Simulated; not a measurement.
**Candidate structures of AgI**

Theory: DFT, PBE, all-electron LAPW, scalar-relativistic.

Each cell is taken as listed (from a database or a relaxation; residual pressures are under 0.6 GPa and forces under 0.08 eV/Å), on meshes of about 0.2 Å⁻¹ spacing; energies are extrapolated to zero smearing, with no zero-point or thermal terms. Other structures, the observed one among them, may be missing from this set and lie lower. No run is spin-polarised.

Spin–orbit coupling is left out, though it moves levels of the heavy atoms by tenths of an eV or more.

Order the structures by energy per atom, lowest first, and give the differences.
A.
```cif
data_structure
_symmetry_space_group_name_H-M 'Fm-3m'
_symmetry_Int_Tables_number 225
_cell_length_a 6.1690
_cell_length_b 6.1690
_cell_length_c 6.1690
_cell_angle_alpha 90.000
_cell_angle_beta 90.000
_cell_angle_gamma 90.000
_cell_volume 234.77
loop_
_atom_site_label
_atom_site_type_symbol
_atom_site_symmetry_multiplicity
_atom_site_Wyckoff_symbol
_atom_site_fract_x
_atom_site_fract_y
_atom_site_fract_z
_atom_site_occupancy
Ag1 Ag 4 a 0.00000 0.00000 0.00000 1
I1 I 4 b 0.50000 0.00000 0.00000 1
```
(MP-relaxed cell mp-22919; 9×9×9 mesh on the primitive cell, smearing 0.03 eV, P = -0.2 GPa)
B.
Space group P6_3mc (No. 186). a = 4.686 Å, b = 4.686 Å, c = 7.666 Å, α = 90.00°, β = 90.00°, γ = 120.00°
```json
{"atom": "Ag", "site": "2b", "symmetry": "3m.", "x": "0.3333", "y": "0.6667", "z": "0.0006"}
{"atom": "I", "site": "2b", "symmetry": "3m.", "x": "0.3333", "y": "0.6667", "z": "0.3754"}
```
(wurtzite type, relaxed by us; 10×10×6 mesh on the primitive cell, smearing 0.05 eV, P = 0.0 GPa)

B (0 meV/atom), A (93 meV/atom).

Run times: of two timed runs behind this (inputs of 2 to 4 atoms), the shorter took 16 s of wall time and the longer 3.9 min, on one thread (processor not recorded). The program was a development build.
